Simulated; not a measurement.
## SnPS3: which input changes reach the field gradients?

Cell: a computed structure from the Materials Project (it need not be an observed phase), taken as it stands.

Space group P2_1/c (No. 14); a = 6.6306, b = 7.7314, c = 11.4074 Å, β = 124.06°.

| site | Wyckoff | site symmetry | x | y | z |
| --- | --- | --- | --- | --- | --- |
| Sn | 4e | 1 | 0.2615 | 0.6418 | 0.2234 |
| P | 4e | 1 | 0.6277 | 0.6041 | 0.0712 |
| S9 | 4e | 1 | 0.8627 | 0.4970 | 0.2644 |
| S13 | 4e | 1 | 0.7943 | 0.6843 | 0.9740 |
| S17 | 4e | 1 | 0.4115 | 0.7965 | 0.0636 |

One atom of each set is listed.

Reference run. Method: Kohn–Sham DFT, PBE, plane waves and PAW, scalar-relativistic, 420 eV cutoff, Γ-centred 6×4×4 k-points, Fermi–Dirac smearing 0.05 eV.

It gives V_zz (10²¹ V/m²) S9 17.19 (η 0.56), Sn -7.15 (η 0.63), P 0.72 (η 0.84), among others. Each of these runs changes the input as listed (caps on SCF iterations aside):

A. basis.ecutwfc: not typed → 200 eV; basis.ecutrho_ratio: not typed → 6; hamiltonian.pseudopotentials: {kind: paw} → {kind: paw, source: dft}
B. scf.occupations.method: fermi_dirac → methfessel_paxton; scf.occupations.width: 0.05 → 0.005; basis.ecutrho_ratio: not typed → 9

**Question.** How does each run end, and how far do the gradients move?

**Answer.** 

| run | S9 V_zz (η) | Sn V_zz (η) | P V_zz (η) | largest change of a gradient tensor, all atoms | note |
| --- | --- | --- | --- | --- | --- |
| A | 16.26 (0.78) | -4.59 (0.46) | 0.75 (0.67) | 3.18 | converged; another set of PAW files; cutoff below the recommended one |
| B | 17.19 (0.56) | -7.15 (0.63) | 0.72 (0.84) | 0.00 | converged |

Run A moves them most, on S17 (V_zz from 16.48 to 14.79); against its own size the tensor moves most on Sn among sites above 0.3 (by 2.96, V_zz from -7.15 to -4.59).

Run A changes basis.ecutwfc, basis.ecutrho_ratio, hamiltonian.pseudopotentials together, so the table can't tell their shares apart.

On the reference run: Without spin–orbit coupling (the program notes it for Sn) the gradients can shift by some per cent, and by up to a factor of two, as the program warns.

Cost: 3 timed runs behind this (inputs of 20 atoms) took 75 s to 2.6 min of wall time each, on one thread of Arm Neoverse V2. Launch command: `dft run input.yaml --threads 1 --pin off --max-ram 3072MiB --backend cpu --events-out ev --progress --plain --runs-dir out`. The hosts were shared, so the times are rough. The program was a development build.
